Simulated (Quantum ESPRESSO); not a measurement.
# Al3Cu2 (P-3m1) in Quantum ESPRESSO: equation of state, part 2 of 2

Quantum ESPRESSO 7.5.

## Step 7: Single point, PBE, 15.06 Å³/atom

pw.in reads:

```
&CONTROL
  calculation = 'scf'
  prefix = 'pwscf'
  outdir = './tmp'
  pseudo_dir = './pseudo'
  tprnfor = .true.
  tstress = .true.
  disk_io = 'nowf'
/
&SYSTEM
  ibrav = 0
  nat = 5
  ntyp = 2
  ecutwfc = 55
  ecutrho = 440
  nbnd = 23
  occupations = 'smearing'
  smearing = 'fd'
  degauss = 0.00367493
/
&ELECTRONS
  conv_thr = 1d-09
  electron_maxstep = 120
  mixing_beta = 0.5
/
ATOMIC_SPECIES
Cu    63.5460 Cu.paw.z_11.ld1.psl.v1.0.0-low.upf
Al    26.9815 Al.pbe-n-kjpaw_psl.1.0.0.UPF
CELL_PARAMETERS angstrom
   4.1457992808    0.0000000000    0.0000000000
  -2.0728996404    3.5903674961    0.0000000000
   0.0000000000    0.0000000000    5.0584806911
ATOMIC_POSITIONS crystal
Cu     0.6666666667    0.3333333333    0.1604878700
Cu     0.3333333333    0.6666666667    0.8395121300
Al     0.6666666667    0.3333333333    0.6500746500
Al     0.3333333333    0.6666666667    0.3499253500
Al     0.0000000000    0.0000000000    0.0000000000
K_POINTS automatic
8 8 6 0 0 0
```

Potentials or basis: SSSP 1.3 efficiency PBE.

On the command line:

```
$ OMP_NUM_THREADS=1 pw.x -in pw.in > pw.out
```

pw.out:

```text
This program is part of the open-source Quantum ESPRESSO suite
     for quantum simulation of materials; please cite
         "P. Giannozzi et al., J. Phys.:Condens. Matter 21 395502 (2009);
         "P. Giannozzi et al., J. Phys.:Condens. Matter 29 465901 (2017);
         "P. Giannozzi et al., J. Chem. Phys. 152 154105 (2020);
     in publications or presentations arising from this work. More details at

     file Cu.paw.z_11.ld1.psl.v1.0.0-low.upf: wavefunction(s)  4S 3D renormalized
     file Al.pbe-n-kjpaw_psl.1.0.0.UPF: wavefunction(s)  3S 3P renormalized
     Message from routine setup:
     using ibrav=0 with symmetry is DISCOURAGED, use correct ibrav instead

     G-vector sticks info
     --------------------
     sticks:   dense  smooth     PW     G-vecs:    dense   smooth      PW
     Sum        1879     931    265                79149    27987    4345

     Using Slab Decomposition

     bravais-lattice index     =            0
     lattice parameter (alat)  =       7.8344  a.u.
     unit-cell volume          =     508.1172 (a.u.)^3
     number of atoms/cell      =            5
     number of atomic types    =            2
     number of electrons       =        31.00
     number of Kohn-Sham states=           23
     kinetic-energy cutoff     =      55.0000  Ry
     charge density cutoff     =     440.0000  Ry
     scf convergence threshold =      1.0E-09
     mixing beta               =       0.5000
     number of iterations used =            8  plain     mixing
     Exchange-correlation= SLA  PW   PBX  PBC
                           (   1   4   3   4   0   0   0)

     celldm(1)=   7.834425  celldm(2)=   0.000000  celldm(3)=   0.000000
     celldm(4)=   0.000000  celldm(5)=   0.000000  celldm(6)=   0.000000

     crystal axes: (cart. coord. in units of alat)
               a(1) = (   1.000000   0.000000   0.000000 )
               a(2) = (  -0.500000   0.866025   0.000000 )
               a(3) = (   0.000000   0.000000   1.220146 )

     reciprocal axes: (cart. coord. in units 2 pi/alat)
               b(1) = (  1.000000  0.577350 -0.000000 )
               b(2) = (  0.000000  1.154701  0.000000 )
               b(3) = (  0.000000 -0.000000  0.819574 )

     PseudoPot. # 1 for Cu read from file:
     Cu.paw.z_11.ld1.psl.v1.0.0-low.upf
     Pseudo is Projector augmented-wave + core cor, Zval = 11.0
     Generated using &quot;atomic&quot; code by A. Dal Corso  v.6.3MaX
     Shape of augmentation charge: PSQ
     Using radial grid of 1199 points,  6 beta functions with:
                l(1) =   0
                l(2) =   0
                l(3) =   1
[... 88 lines left out ...]

     Smooth grid:    27987 G-vectors     FFT dimensions: (  40,  40,  45)

     Initial potential from superposition of free atoms

     starting charge      30.9927, renormalised to      31.0000
     Starting wfcs are   30 randomized atomic wfcs

     Self-consistent Calculation

     iteration #  1     ecut=    55.00 Ry     beta= 0.50
     Davidson diagonalization with overlap
     ethr =  1.00E-02,  avg # of iterations =  5.0

     total energy              =    -544.57971587 Ry
     estimated scf accuracy    <       0.35900832 Ry
[... 12 lines left out ...]
     total energy              =    -544.75825553 Ry
     estimated scf accuracy    <       0.01031777 Ry

     iteration #  4     ecut=    55.00 Ry     beta= 0.50
     Davidson diagonalization with overlap
     c_bands:  1 eigenvalues not converged
     ethr =  3.33E-05,  avg # of iterations =  7.8

     total energy              =    -544.76115809 Ry
     estimated scf accuracy    <       0.00854723 Ry

     iteration #  5     ecut=    55.00 Ry     beta= 0.50
     Davidson diagonalization with overlap
     ethr =  2.76E-05,  avg # of iterations =  1.3
[... 46 lines left out ...]
     iteration # 12     ecut=    55.00 Ry     beta= 0.50
     Davidson diagonalization with overlap
     ethr =  5.41E-11,  avg # of iterations =  2.0

     End of self-consistent calculation

          k = 0.0000 0.0000 0.0000 (  3527 PWs)   bands (ev):

    -1.5039   3.2477   3.7522   4.3641   4.3641   4.7168   4.7168   5.1652
     5.1652   5.5418   5.5418   5.9570   6.0031   9.3611   9.3611  10.8292
    10.8292  11.8443  12.2498  14.6856  14.6856  14.6909  15.2364
[... 105 lines left out ...]
     1.6224   1.9976   3.2266   3.6570   4.4565   4.7573   4.9006   5.0443
     5.0602   5.1154   5.3684   5.4869   5.5809   6.2344   7.3921   9.8208
     9.9947  10.8193  12.2832  13.0006  16.3966  17.1933  17.4933

          k = 0.0000-0.5774-0.4098 (  3496 PWs)   bands (ev):

     2.1750   2.2226   2.6178   3.3393   4.3479   4.7872   4.8244   5.0337
     5.0438   5.0624   5.3709   5.4741   5.5386   6.1048   7.8194   9.3462
    10.2514  10.3592  14.4998  14.6652  14.7955  15.7235  18.9365

          k = 0.1250 0.2165 0.0000 (  3495 PWs)   bands (ev):
[... 175 lines left out ...]
     1.2997   2.5762   3.1777   3.5921   4.4731   4.7268   4.8216   4.9604
     5.0780   5.2055   5.3302   5.4677   5.7856   6.3374   6.7346   8.7595
    11.0428  11.9552  12.2717  13.7257  15.1363  16.4005  16.9810

     the Fermi energy is     9.4667 ev

!    total energy              =    -544.76191722 Ry
     total all-electron energy =     -8076.949794 Ry
     estimated scf accuracy    <          9.4E-10 Ry
     smearing contrib. (-TS)   =      -0.00071159 Ry
     internal energy E=F+TS    =    -544.76120562 Ry

     The total energy is F=E-TS. E is the sum of the following terms:
     one-electron contribution =    -123.02205299 Ry
     hartree contribution      =      96.14145987 Ry
     xc contribution           =     -96.96791440 Ry
     ewald contribution        =    -137.14175469 Ry
     one-center paw contrib.   =    -283.77094341 Ry

     convergence has been achieved in  12 iterations

     Forces acting on atoms (cartesian axes, Ry/au):

     atom    1 type  1   force =     0.00000000    0.00000000    0.00033973
     atom    2 type  1   force =    -0.00000000    0.00000000   -0.00033973
     atom    3 type  2   force =     0.00000000    0.00000000   -0.00272409
     atom    4 type  2   force =     0.00000000    0.00000000    0.00272409
     atom    5 type  2   force =     0.00000000   -0.00000000    0.00000000

     Total force =     0.003882     Total SCF correction =     0.000006

     Computing stress (Cartesian axis) and pressure

          total   stress  (Ry/bohr**3)                   (kbar)     P=       -5.80
  -0.00002940   0.00000000   0.00000000           -4.33        0.00        0.00
   0.00000000  -0.00002940   0.00000000            0.00       -4.33        0.00
   0.00000000   0.00000000  -0.00005941            0.00        0.00       -8.74

=------------------------------------------------------------------------------=
   JOB DONE.
=------------------------------------------------------------------------------=
```

Run time: 1.7 min. Hardware: 1 thread of Arm Neoverse V2, shared host; peak memory 0.38 GiB.

What came out:

```
Free energy            : -7411.8635 eV
Pressure               : -0.6 GPa
Largest force          : 0.070 eV/Å
Band gap on the k mesh : none (metal or under the smearing width)
```

## Step 8: Single point, PBE, 15.35 Å³/atom

pw.in: that of step 7 with these lines changed.

```diff
@@ -29,5 +29,5 @@
 CELL_PARAMETERS angstrom
-   4.1457992808    0.0000000000    0.0000000000
-  -2.0728996404    3.5903674961    0.0000000000
-   0.0000000000    0.0000000000    5.0584806911
+   4.1722063576    0.0000000000    0.0000000000
+  -2.0861031788    3.6132366955    0.0000000000
+   0.0000000000    0.0000000000    5.0907011820
 ATOMIC_POSITIONS crystal
```

On the command line:

```
$ OMP_NUM_THREADS=1 pw.x -in pw.in > pw.out
```

Wall time 1.7 min (1 thread of Arm Neoverse V2, shared host); peak memory 0.38 GiB.

It converged, with:

```
Free energy            : -7411.8512 eV
Pressure               : -2.4 GPa
Largest force          : 0.057 eV/Å
Band gap on the k mesh : none (metal or under the smearing width)
```

## Step 9: Equation of state, PBE

Potentials or basis: SSSP 1.3 efficiency PBE.

This step only gathers the single runs of the series.

What came out:

```
Equilibrium volume                        : 14.99 Å³/atom
Bulk modulus at fixed shape and positions : 102 GPa
Pressure derivative of the bulk modulus   : 4.7
```

Energy against volume, from the lowest point:
```csv
volume (Å³/atom),energy (meV/atom)
13.611,48.96
13.901,29.37
14.190,15.22
14.480,5.94
14.769,1.01
15.059,0.00
15.349,2.45
```

Caveat: the cell was scaled at fixed shape and fractional positions, which overstates the stiffness of a crystal with free parameters, most of all of layers and chains.
